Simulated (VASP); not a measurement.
Input of a VASP 6.6.1 run:

POSCAR

```
TiS2
1.0
    3.3772320000      0.0087180000      0.0354710000
   -1.6810660000      2.9924650000     -0.0300700000
    0.0592050000     -0.0237740000      5.6738550000
Ti S
1 2
Direct
    0.0000000000      0.0000000000      0.0000000000
    0.6666666667      0.3333333333      0.7500000000
    0.3333333333      0.6666666667      0.2500000000
```

Contents of INCAR.step1:

```
PREC = Accurate
ENCUT = 520
EDIFF = 1E-5
ISMEAR = 0
SIGMA = 0.15
LREAL = F
LASPH = T
NELM = 80
ALGO = Normal
ISIF = 2
LWAVE = T
LCHARG = F
NBANDS = 19
GGA = PE
```

The input INCAR.step2:

```
PREC = Accurate
ENCUT = 520
EDIFF = 1E-6
ISMEAR = 0
SIGMA = 0.15
LREAL = F
LASPH = T
NELM = 80
ALGO = Normal
ISIF = 2
LWAVE = F
LCHARG = F
METAGGA = R2SCAN
LHFCALC = T
AEXX = 0.25
LMIXTAU = T
PRECFOCK = Normal
HFRCUT = -1
NBANDS = 19
ISTART = 1
```

KPOINTS

```
regular mesh
0
Gamma
  5 5 3
```

Potentials or basis: VASP PAW PBE potentials, release 64 (Ti_sv, S).

Command:

```bash
$ cat potpaw_PBE.64/Ti_sv/POTCAR potpaw_PBE.64/S/POTCAR > POTCAR
$ cp INCAR.step1 INCAR
$ mpirun -np 1 vasp_std > vasp.out
$ cp INCAR.step2 INCAR
$ mpirun -np 1 vasp_std > vasp.out
```

Problem. Estimate the pressure.

Solution. -1.4 GPa.

Problem. What does it give for the band gap on the k mesh?

Solution. 1.42 eV, indirect (least direct gap 1.86 eV).

Forces on the atoms (eV/Å):
```
Ti   0.000  0.000  0.000
S    0.183 -0.034  0.562
S   -0.183  0.034 -0.562
```

Caveat: the k mesh is coarse (spacing up to 0.43 Å⁻¹), so the values aren't converged, least of all with exact exchange; the PAW data sets were made with another functional, which shifts forces and pressure a little; an odd mesh through Γ misses points on the zone boundary, where band edges often lie.

Cost: the r2SCAN0 single point behind this (3 atoms in its input) took 37 min (wall time) on one MPI rank of Intel Xeon 6975P-C (Granite Rapids). The host was shared with other jobs.
